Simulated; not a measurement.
Wanted: the native input for a run.

```yaml
Task: band structure
Functional: r2SCAN
Potentials_or_basis: all-electron LAPW, scalar-relativistic
Cutoff: 262 eV (chosen from the basis error)
Basis_error_allowed: 0.001 eV/atom
k_mesh: 11 × 11 × 11
Occupations: fermi-dirac, width 0.05 eV
Spin: no spin polarisation
```

The system is Ta.

```
CELL_PARAMETERS angstrom
-1.65128 1.65128 1.65128
1.65128 -1.65128 1.65128
1.65128 1.65128 -1.65128
ATOMIC_POSITIONS crystal
Ta 0.00000 0.00000 0.00000
```

One way to write it, as run:

input.yaml

```yaml
crystal:
  lattice:
    - [-1.65128, 1.65128, 1.65128]
    - [1.65128, -1.65128, 1.65128]
    - [1.65128, 1.65128, -1.65128]
  atoms:
    - { symbol: Ta, position: [0.0, 0.0, 0.0] }
kpoints:
  mp_grid: { grid: [11, 11, 11] }
  band_path:
    path:
      - [0.0, 0.0, 0.0]
      - [0.5, -0.5, 0.5]
      - [0.0, 0.0, 0.5]
      - [0.0, 0.0, 0.0]
      - [0.25, 0.25, 0.25]
      - [0.5, -0.5, 0.5]
    npoints: 6
scf:
  occupations: { method: fermi_dirac, width: 0.05 }
hamiltonian:
  xc: r2scan
  pseudopotentials: { kind: all_electron, lapw: { basis_error: 0.001 } }
output:
  forces: true
  stress: true
  eigenvalues: true
```

Potentials or basis: all-electron LAPW, scalar-relativistic.

Run with:

```sh
$ dft run input.yaml --threads 1 --pin off --max-ram 3072MiB --backend cpu --events-out ev --progress --plain --runs-dir out
```

Results of the run:

| Quantity | Value |
| --- | --- |
| Pressure | -0.1 GPa |
| Band gap along the path | none (metal or under the smearing width) |

Caveat: spin-orbit coupling is left out, which moves the levels of the heavy elements.

Wall time 31 s on 1 thread of Intel(R) Xeon(R) Processor @ 2.50GHz (Skylake/Cascade Lake) (shared host), peak memory 0.35 GiB.
